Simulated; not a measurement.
Theory: DFT PBE, scalar-relativistic, plane waves, PAW. Settings: cutoff 420 eV, Γ-centred meshes no coarser than 0.19 Å⁻¹ for metals and 0.3 Å⁻¹ for insulators (2π included), Gaussian smearing.

These are static lattice energies at zero pressure. The comparison covers the computed candidates alone. For metals, differences of a few meV/atom aren't resolved. No dispersion correction is applied, so the spacing between layers, chains or molecules is poorly fixed, and with it the volume and density (HfTe3 P2_1/m). Spin–orbit coupling is left out. No run is spin-polarised.

4 distinct structures were compared, and 3 of them are shown here.

Question: Order these relaxed structures of HfTe3 by energy, lowest first, with the energy over the lowest of them.
A. Space group Fm-3m (No. 225), cubic, a = 7.420 Å. Around Hf lie 8 Te at 3.21 Å and 6 Te at 3.71 Å; Te on Wyckoff site b (1 atom of the primitive cell) has 8 Te at 3.21 Å and 6 Hf at 3.71 Å; around Te on Wyckoff site c (2 atoms of the primitive cell) lie 4 Hf at 3.21 Å, 4 Te at 3.21 Å and 6 Te at 3.71 Å.
B. Space group P2_1/m (No. 11), monoclinic, a = 5.954 Å, b = 3.914 Å, c = 10.594 Å, β = 93.8°. Around Hf lie 6 Te at 2.95–2.96 Å and 2 Te at 3.20 Å; Te on Wyckoff site e (2 atoms of the primitive cell) has 1 Te at 2.89 Å, 2 Hf at 2.95 Å and 1 Te at 3.06 Å; Te on Wyckoff site e (2 atoms of the primitive cell) has 2 Hf at 2.96 Å and 2 Hf at 3.20 Å; Te on Wyckoff site e (2 atoms of the primitive cell) has 1 Te at 2.89 Å, 2 Hf at 2.95 Å and 1 Te at 3.06 Å.
C. Space group P6_3/mmc (No. 194), hexagonal, a = 5.153 Å, c = 9.480 Å. Hf is coordinated by 3 Te at 2.97 Å, 2 Te at 3.15 Å and 6 Te at 3.37 Å; Te on Wyckoff site b (2 atoms of the primitive cell) is coordinated by 3 Hf at 2.97 Å and 6 Te at 3.37 Å; Te on Wyckoff site f (4 atoms of the primitive cell) has 1 Hf at 3.15 Å, 1 Te at 3.17 Å, 6 Te at 3.36–3.37 Å and 3 Hf at 3.37 Å.

Answer: B (0 meV/atom), C (382 meV/atom), A (634 meV/atom).

Timing: 6 of the runs behind this (PBE cell relaxation; inputs of 2 to 8 atoms) needed 14 s to 8.4 min of wall time each (median 52 s), on 1 to 8 threads of various Intel Xeon processors (where recorded). Launch command of the longest: `dft run input.yaml --threads 1 --pin off --max-ram 2560MiB --backend cpu --events-out ev --progress --plain --runs-dir out`. Some hosts were shared with other jobs. The program was a development build.
